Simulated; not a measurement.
Sb2O5 — 123Sb nuclear quadrupole resonance

Cell: a Materials Project structure (computed, not necessarily an observed phase).

```cif
data_Sb2O5
_symmetry_space_group_name_H-M 'Pmmn:1'
_symmetry_Int_Tables_number 59
_cell_length_a 3.9694
_cell_length_b 12.9722
_cell_length_c 3.8405
_cell_angle_alpha 90.000
_cell_angle_beta 90.000
_cell_angle_gamma 90.000
loop_
_atom_site_label
_atom_site_type_symbol
_atom_site_symmetry_multiplicity
_atom_site_Wyckoff_symbol
_atom_site_fract_x
_atom_site_fract_y
_atom_site_fract_z
Sb Sb 4 e 0.5000 0.8520 0.5079
O5 O 4 e 0.0000 0.8121 0.5048
O9 O 4 e 0.5000 0.1536 0.0085
O12 O 2 b 0.0000 0.5000 0.4684
```

One atom of each set is listed.

Computed with an electronic-structure code: DFT, r2SCAN, plane waves and PAW, scalar-relativistic, 500 eV cutoff, Γ-centred 8×3×9 k-points, Fermi–Dirac smearing 0.05 eV.

123Sb: I = 7/2, Q = -692.0 mb (year-2017 value). Static lattice, zero field.

Question: At which frequencies do the 123Sb NQR lines lie?

Answer: For I = 7/2 and η = 0 the lines are |C_Q|/14 times 1, 2 and 3; η shifts the lowest up most. At large η the states mix, and weaker lines appear at sums of the main ones; lines under 5 % of the strongest are left out.

| site | atoms | V_zz (10²¹ V/m²) | C_Q (MHz) | η | line frequencies (MHz) |
| --- | --- | --- | --- | --- | --- |
| Sb | 4 | -11.66 | 195 | 0.75 | 25.3, 30.1, 39.3, 55.4 |

Question: And for ¹²¹Sb (I = 5/2, Q = -543.0 mb) on Sb?

Answer: C_Q scales with Q to 153 MHz, with lines at 34.0, 42.2, 76.2 MHz.

At this cell the r2SCAN pressure is -7 GPa, so with r2SCAN the cell would shrink if it were relaxed. The entry's cell may itself be off. With no gap above 0.1 eV, as in a metal, the gradients can converge slowly in k. Without spin–orbit coupling (the program notes it for Sb) the gradients can shift by some per cent, and by up to a factor of two, as the program warns. With these PAW files V_zz is typically within 2 to 3 % of all-electron values, but misses above 10 % occur on Sb. Semilocal functionals make gaps too small and can close them, so the real compound need not be a metal.

Run time: the run behind this (14 atoms in its input) took 2.1 min (wall time) on one thread of Arm Neoverse V2. The command was `dft run input.yaml --threads 1 --pin off --max-ram 2560MiB --backend cpu --events-out ev --progress --plain --runs-dir out`. The host was shared, so the time is rough. The program was a development build.
